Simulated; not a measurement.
Here is a calculation.

File input.yaml:

```yaml
crystal:
  lattice:
    - [0.0, 2.77, 2.77]
    - [2.77, 0.0, 2.77]
    - [2.77, 2.77, 0.0]
  atoms:
    - { symbol: Te, position: [0.75, 0.75, 0.75] }
    - { symbol: Be, position: [0.0, 0.0, 0.0] }
kpoints:
  mp_grid: { grid: [8, 8, 8] }
  band_path:
    path:
      - [0.0, 0.0, 0.0]
      - [0.5, 0.0, 0.5]
      - [0.5, 0.25, 0.75]
      - [0.375, 0.375, 0.75]
      - [0.0, 0.0, 0.0]
      - [0.5, 0.5, 0.5]
      - [0.625, 0.25, 0.625]
      - [0.5, 0.25, 0.75]
    npoints: 6
scf:
  occupations: { method: fermi_dirac, width: 0.05 }
hamiltonian:
  xc: r2scan
  pseudopotentials: { kind: all_electron, lapw: { basis_error: 0.001 } }
output:
  forces: true
  stress: true
  eigenvalues: true
```

Potentials or basis: all-electron LAPW, scalar-relativistic.

Run with:

```sh
$ dft run input.yaml --threads 1 --pin off --max-ram 3072MiB --backend cpu --events-out ev --progress --plain --runs-dir out
```

Estimate the pressure.

4.2 GPa.

Estimate the band gap on the k mesh.

2.22 eV, indirect (least direct gap 3.97 eV).

Levels at the corners of the path, in eV from the valence-band top:
```tsv
point	band 11	band 12	band 13	band 14	band 15	band 16	band 17	band 18
Γ	-13.14	0.00	0.00	0.00	3.97	3.97	3.97	4.89
X	-10.98	-5.63	-2.94	-2.94	2.22	2.92	10.95	10.95
W	-10.94	-5.03	-4.10	-3.55	5.72	6.06	6.33	6.87
K	-11.01	-5.23	-4.30	-2.49	3.00	5.80	8.76	9.23
Γ	-13.14	0.00	0.00	0.00	3.97	3.97	3.97	4.89
L	-11.57	-6.10	-1.26	-1.26	3.69	5.00	5.00	8.46
U	-11.01	-5.23	-4.30	-2.49	3.00	5.80	8.76	9.23
W	-10.94	-5.03	-4.10	-3.55	5.72	6.06	6.33	6.87
```

Caveat: spin-orbit coupling is left out, which moves the levels of the heavy elements. r2SCAN opens gaps a little over a GGA but as a rule still falls short of measured ones.

Cost: a run of the r2SCAN band structure behind this (2 atoms in its input) took 12 s of wall time on one thread of Arm Neoverse V1, with a peak memory of 0.28 GiB. The host was shared, so the time is rough. The program was a development build.
